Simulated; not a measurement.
## LiCoO$_{2}$: pressure against volume

LiCoO$_{2}$, R-3m, a = 2.841 Å, c = 14.136 Å. The structure is a COD entry; whether it is the stable form wasn't checked. The program: PBE+U, PAW, 420 eV, Γ-centred 12×12×12 mesh on 4 atoms, Gaussian smearing 0.02 eV; U_eff Co 3.32 eV; no spin polarisation. Shape and atoms are relaxed at each volume; pressure is positive in compression.

| V (Å³/atom) | P (GPa) |
| --- | --- |
| 7.245 | ? |
| 7.492 | 16.52 |
| 7.739 | 10.10 |
| 7.986 | 4.69 |
| 8.233 | 0.02 |
| 8.480 | -3.93 |
| 8.727 | -7.30 |
| 9.057 | -11.04 |

Task: Take V0 = 8.233 Å³/atom, count pressures from its P0 = 0.02 GPa, fit the third-order Birch–Murnaghan form to the other rows, and predict the missing pressure.

Result: With the Eulerian strain f = ½[(V0/V)^(2/3) − 1] and y = (P − P0)/[3f(1 + 2f)^(5/2)], the form is the line y = B0 + 1.5 B0 (B0′ − 4) f. Rows (f, y): 0.03245, 144.8; 0.02106, 143.9; 0.01026, 144.2; -0.00976, 141.7; -0.01905, 141.1; -0.03081, 140.3. Means f = 0.0006917, y = 142.67; Σ(Δf)² = 0.003006, ΣΔfΔy = 0.2231; the slope is their ratio. y = 142.6 + 74.22 f GPa, so B0 = 142.6 GPa and B0′ = 4 + 2 × (74.22)/(3 × 142.6) = 4.35. At V = 7.245, f = 0.04448, y = 145.90 and P = 24.11 GPa. The run gave 24.09 GPa, so the fit is 0.02 GPa too high, within twice the rms miss on the fitted rows (0.02 GPa).

Cost: 8 runs of about 5.8 core-minutes in all, on Intel Xeon Platinum 8375C (Ice Lake) (shared hosts).